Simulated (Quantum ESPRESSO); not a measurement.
CuCl: equation of state with PBEsol

The system is CuCl.

```
Cu Cl
1.0
     3.91000    0.00000    0.00000
    -1.95500    3.38616    0.00000
     0.00000    0.00000    6.42000
Cu Cl
2 2
Cartesian
  1.9550 1.1287 3.2100
  0.0000 2.2574 0.0000
  1.9550 1.1287 5.6817
  0.0000 2.2574 2.4717
```

```json
{"Program": "Quantum ESPRESSO 7.5", "Task": "equation of state", "Functional": "PBEsol", "Potentials or basis": "GBRV 1.5 PBEsol", "Cutoff": "762 eV", "Density cutoff": "6095 eV", "k mesh": "8 × 8 × 4", "Occupations": "fermi-dirac, width 0.05 eV", "Spin": "no spin polarisation", "Mixing beta": "0.5", "Most SCF iterations": "120", "SCF threshold": "8e-10 Ry"}
```

```json
{"Equilibrium volume": "18.64 Å³/atom (rough: see the caveat)", "Bulk modulus at fixed shape and positions": "62 GPa (rough)"}
```

Energy against volume, from the lowest point:
| volume (Å³/atom) | energy (meV/atom) |
| --- | --- |
| 19.975 | 0.00 |
| 20.400 | 10.64 |
| 20.825 | 23.38 |
| 21.250 | 37.92 |
| 21.675 | 54.01 |
| 22.100 | 71.43 |
| 22.525 | 90.02 |

All runs of the series together: 8.9 min on 2 threads of Arm Neoverse V2, with other jobs on the host.

Caveat: the minimum lies near or beyond the end of the volumes run; the cell was scaled at fixed shape and fractional positions, which overstates the stiffness of a crystal with free parameters, most of all of layers and chains; the run has no spin polarisation.
